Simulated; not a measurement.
Input and command of a calculation (plane waves; scalar-relativistic PAW potentials unless the input names others):

```yaml
crystal:
  lattice:
    - [2.4874014007, -2.5773007813, 0.0]
    - [2.4874014007, 2.5773007813, 0.0]
    - [0.0, 0.0, 3.8932260836]
  atoms:
    - { symbol: H, position: [0.9982608669, 0.0017391331, 0.0916814894] }
    - { symbol: H, position: [0.4982608669, 0.5017391331, 0.4083185106] }
    - { symbol: H, position: [0.5017391331, 0.4982608669, 0.5916814894] }
    - { symbol: H, position: [0.0017391331, 0.9982608669, 0.9083185106] }
basis:
  ecutwfc: 420
kpoints:
  mp_grid: { grid: [6, 6, 6] }
hamiltonian:
  xc: pbe
scf:
  occupations: { method: gaussian, width: 0.02 }
  convergence: { dr2_threshold: 1.0e-14 }
  max_iter: 60
output:
  forces: true
  eigenvalues: true
  stress: true
```

```bash
dft run input.yaml --threads 1 --pin off --max-ram 1331MiB --backend cpu --events-out ev --progress --plain --runs-dir out
```

Abridged log:
```
Basis set: ecut = 420 eV, 965 PW (Γ), exchange–correlation on 48×48×54 points (8 copies of the dense FFT grid, shifted against one another)
Bands: 6, of which v1, the nominal top of the filled ones, is band 2 counted from 1 (1 counted from 0)
Symmetry: 8 space group operations
k-points: 52 of 216
SCF iter   1: F=—  HF=-63.464066 eV  |F-HF|=—  |Δ(HF+E_count)|=         —  Δρ=6.61e-4  dr2=7.60e-5  ethr=1.77e-3  ⟨swp⟩=3.5  Hψ=2453  notcnv=0
SCF iter   2: F=—  HF=-63.463928 eV  |F-HF|=—  |Δ(HF+E_count)|=   1.38e-4  Δρ=4.51e-4  dr2=3.36e-5  ethr=1.90e-6  ⟨swp⟩=2.0  Hψ=1039  notcnv=0
SCF iter   3: F=—  HF=-63.464080 eV  |F-HF|=—  |Δ(HF+E_count)|=   1.52e-4  Δρ=1.20e-4  dr2=4.24e-6  ethr=8.41e-7  ⟨swp⟩=2.0  Hψ=614  notcnv=0
SCF iter   4: F=—  HF=-63.464079 eV  |F-HF|=—  |Δ(HF+E_count)|=   1.41e-6  Δρ=3.64e-5  dr2=3.84e-7  ethr=1.06e-7  ⟨swp⟩=1.0  Hψ=316  notcnv=0
SCF iter   5: F=—  HF=-63.464079 eV  |F-HF|=—  |Δ(HF+E_count)|=   8.16e-8  Δρ=4.74e-6  dr2=6.49e-9  ethr=9.59e-9  ⟨swp⟩=2.1  Hψ=414  notcnv=0
SCF iter   6: F=—  HF=-63.464079 eV  |F-HF|=—  |Δ(HF+E_count)|=   1.97e-9  Δρ=4.95e-7  dr2=5.83e-11  ethr=1.62e-10  ⟨swp⟩=2.0  Hψ=414  notcnv=0
SCF iter   7: F=—  HF=-63.464079 eV  |F-HF|=—  |Δ(HF+E_count)|=  6.74e-12  Δρ=1.45e-7  dr2=5.13e-12  ethr=1.46e-12  ⟨swp⟩=2.0  Hψ=412  notcnv=0
SCF iter   8: F=—  HF=-63.464079 eV  |F-HF|=—  |Δ(HF+E_count)|=  1.48e-12  Δρ=2.21e-8  dr2=1.25e-13  ethr=1.28e-13 (applied; sched 1.00e-12)  ⟨swp⟩=1.7  Hψ=374  notcnv=0
SCF iter   9: F=-63.464079 eV  HF=-63.464079 eV  |F-HF|=7.11e-15  |Δ(HF+E_count)|=  1.42e-14  Δρ=3.85e-10  dr2=3.58e-17  ethr=1.00e-12  ⟨swp⟩=3.3  Hψ=690  notcnv=0
SCF 1 converged in 9 iterations: F = -63.464079 eV  dr2 = 3.58e-17
SCF converged after 9 iterations
Free energy (F): -63.464079 eV
Harris-Foulkes:  -63.464079 eV  (|F-HF|=7.11e-15)
Internal energy: -63.464079 eV  (E = F + TS)
E sigma→0 (E₀):  -63.464079 eV
Fermi energy:    -3.637430 eV
--- Forces (eV/Å), atoms counted from 1 ---
  atom   1  H      0.00000000     0.03556698     1.39817074
  atom   2  H      0.00000000     0.03556698    -1.39817074
  atom   3  H      0.00000000    -0.03556698     1.39817074
  atom   4  H      0.00000000    -0.03556698    -1.39817074
--- Stress (GPa, compression-positive) ---
        0.272752       0.000000       0.000000
        0.000000       0.208601       0.000000
        0.000000       0.000000       6.716104
  P = ⅓ Tr σ = 2.3992 GPa (23.992 kbar)
```

One setting here is needlessly strict: a threshold far tighter than needed (scf.convergence.dr2_threshold: not typed → 1e-14). It leaves the result as it was and can only cost iterations: the run converged in 9 SCF iterations (reference: 6) with an energy at zero smearing within 0.01 meV/atom of the reference's, pressure 2.40 GPa, largest force 1.399 eV/Å, gap on the mesh 9.25 eV. A reference run from the same start on usual settings converged with pressure 2.40 GPa, largest force 1.399 eV/Å, gap on the mesh 9.25 eV.

Cost: of two timed runs behind this (inputs of 4 atoms), the shorter took 2.6 s of wall time and the longer 3.1 s, on one thread (processor not recorded). For example: PBE single point, 3.1 s. The program was a development build.
